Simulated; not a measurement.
## SnS: Electric field gradients

The cell is a computed structure from the Materials Project (it need not be an observed phase), atoms as given.

Space group Pnma (No. 62); a = 11.3920, b = 3.9569, c = 4.5328 Å.

```
site  Wyckoff  site symmetry       x       y       z
  Sn       4c            .m.  0.6216  0.2500  0.3695
   S       4c            .m.  0.3475  0.2500  0.0106
```

One atom of each set is listed.

Computed with an electronic-structure code: DFT, PBE, plane waves and PAW, scalar-relativistic, 420 eV cutoff, Γ-centred 3×8×7 k-points, Fermi–Dirac smearing 0.01 eV.

C_Q = eQV_zz/h, which is 24.18 MHz for Q = 1 b and V_zz = 10²¹ V/m²; η = (V_xx − V_yy)/V_zz.

³³S: I = 3/2, Q = -69.40 mb. Nuclear quadrupole moments: year-2017 set (Pyykkö).

```tsv
site	atoms	first shell	V_zz (10²¹ V/m²)	η	C_Q (MHz)
Sn	4	3 S at 2.63–2.65 Å	-12.61	0.31	–
S	4	3 Sn at 2.63–2.65 Å	-4.23	0.06	7.10
```

At Sn and S V_zz stands upright on the plane through its three neighbours (within 12°) in each case.

Sn has no stable isotope with a ground-state quadrupole moment in the table, so no C_Q is given.

Without spin–orbit coupling (the program notes it for Sn) the gradients can shift by some per cent, and by up to a factor of two, as the program warns.

Hardware: 1 thread of Arm Neoverse N1 (aarch64; 36 cores open to the job, memory cap 3.0 GiB, no GPU), a shared host with a load of 0.8 a core. Wall time 59 s, CPU time 59 s, peak memory 0.59 GiB.
